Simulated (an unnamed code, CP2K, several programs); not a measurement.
Energy against volume for a 7-atom cell of Ba2HfS4 (I4/mmm) from a materials database, at fixed shape and fractional coordinates, computed by several methods (PBE and r2SCAN, where shown, with plane waves in the unnamed code); the cell shown is that of r2SCAN. With free coordinates or axes held, a curve is too stiff, and on another method's shape its minimum isn't the method's own volume. The symmetry is I4/mmm (No. 139, tetragonal); conventional cell a = 4.947 Å, c = 15.800 Å, 27.62 Å³ an atom. Around Ba lie 9 S at 3.09–3.51 Å; around Hf lie 6 S at 2.47–2.56 Å; around S lie 2 Hf at 2.47 Å and 4 Ba at 3.34 Å; around S lie 1 Hf at 2.56 Å and 5 Ba at 3.09–3.51 Å. The values are computed, spin-unpolarised, and not measurements. Energies count from each curve's lowest point; fits are third-order Birch-Murnaghan.

Space group I4/mmm (No. 139). a = 4.947 Å, b = 4.947 Å, c = 15.800 Å, α = 90.00°, β = 90.00°, γ = 90.00°
```
atom  site  symmetry       x       y       z
  Ba    4e       4mm  0.0000  0.0000  0.3578
  Hf    2a     4/mmm  0.0000  0.0000  0.0000
   S    4c      mmm.  0.0000  0.5000  0.0000
   S    4e       4mm  0.5000  0.5000  0.3379
```

light PBE (260 eV and a coarse mesh), on the shape of the cell shown:
```
V (Å³/atom)  E (meV/atom)
     25.408         49.28
     26.512         12.63
     27.617          0.00
     28.722          4.71
     29.826         21.93
     30.931         52.82
```
The points scatter about the fit by more than 0.3 meV an atom, since at so low a cutoff the number of plane waves jumps with the volume, so no fit is quoted.

**Question.** PBE/DZVP (CP2K), on the shape of the cell shown, gives
```csv
V (Å³/atom),E (meV/atom)
24.303,111.28
25.960,27.08
27.617,0.00
29.274,14.62
30.931,59.64
```
What equilibrium volume and bulk modulus follow?

**Answer.** V₀ = 27.78 Å³ an atom and B₀ = 65 GPa.

PBE/SZV (CP2K), on the shape of the cell shown:
```csv
V (Å³/atom),E (meV/atom)
24.303,115.43
25.960,27.35
27.617,0.00
29.274,15.12
30.931,59.57
```
V₀ = 27.76 Å³ an atom and B₀ = 66 GPa.

r2SCAN, on the shape of its own relaxed cell:
```tsv
V (Å³/atom)	E (meV/atom)
25.960	23.08
26.788	5.47
27.617	0.00
28.445	4.92
29.274	18.73
```
V₀ = 27.62 Å³ an atom and B₀ = 67 GPa.

**Question.** PBE, on the shape of its own relaxed cell, gives
```csv
V (Å³/atom),E (meV/atom)
26.140,21.59
26.974,5.11
27.809,0.00
28.643,4.60
29.477,17.50
```
What equilibrium volume and bulk modulus follow?

**Answer.** V₀ = 27.81 Å³ an atom and B₀ = 62 GPa.

Wall time of the runs with 7 atoms in the input, where recorded: PBE single point in the unnamed code (11 runs), 2.1 to 9.6 s each; r2SCAN single point in the unnamed code (5 runs), 17 to 19 s each. They ran on 2 threads of Arm Neoverse V1. The times give a sense of scale, and aren't a controlled comparison. The hosts were shared, and the unnamed code was a development build.
